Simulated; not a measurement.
The calculation used an electronic-structure code, DFT PBE, scalar-relativistic, plane waves, PAW. All cells share a 420 eV cutoff and Γ-centred k meshes spaced at most about 0.3 Å⁻¹ (about 0.25 or finer for metals, 2π included). No spin polarisation.

Each guess is relaxed in cell and atoms at zero pressure, on a coarse mesh first where it starts far from rest and then on a converged one. The steps can't lower the symmetry of the start, but it can rise. Energies are static (0 K, no zero-point motion).

This guess for BW isn't its lowest structure:

```
B W
1.0
     1.62712   -2.37382    0.00000
     1.62712    2.37382    0.00000
     0.00000    0.00000    3.19366
B W
1 1
Direct
  0.50000 0.50000 0.00000
  0.00000 0.00000 0.00000
```

Question: What does it relax into?

Answer: Cmmm at 12.3 Å³/atom → P4/mmm at 13.1 Å³/atom. Conventional cell: a = 3.126 Å, c = 2.678 Å. B has 4 W at 2.21 Å; W is surrounded by 4 B at 2.21 Å and 2 W at 2.68 Å.

```
B W
1.0
     3.12621    0.00000    0.00000
     0.00000    3.12621    0.00000
     0.00000    0.00000    2.67777
B W
1 1
Direct
  0.50000 0.50000 0.00000
  0.00000 0.00000 0.00000
```

Question: Compare it with the lowest BW structure at this level.

Answer: It lies 1.15 eV/atom above the lowest of the 10 forms computed, a structure that the Crystallography Open Database (COD) lists. Space group I4_1/amd (No. 141), tetragonal, a = 3.142 Å, c = 16.988 Å. Around B lie 2 B at 1.89 Å, 6 W at 2.33–2.35 Å and 1 W at 2.50 Å; W has 6 B at 2.33–2.35 Å, 1 B at 2.50 Å and 6 W at 2.86–2.90 Å. That form has 10.5 Å³/atom and no gap on its mesh, nor has the guess's end. Counting B atoms around W (those within 1.25 times the shortest such distance or 1.15 times the sum of covalent radii), the guess's end has W 4 and the lowest form has W 7. The lowest form holds B–B chains (shortest 1.89 Å); in the guess's end the shortest B–B distance is 2.68 Å.

Spin–orbit coupling, which can matter for W, is left out. Some types were kept out of the candidates beforehand, so the set may lack a known form.
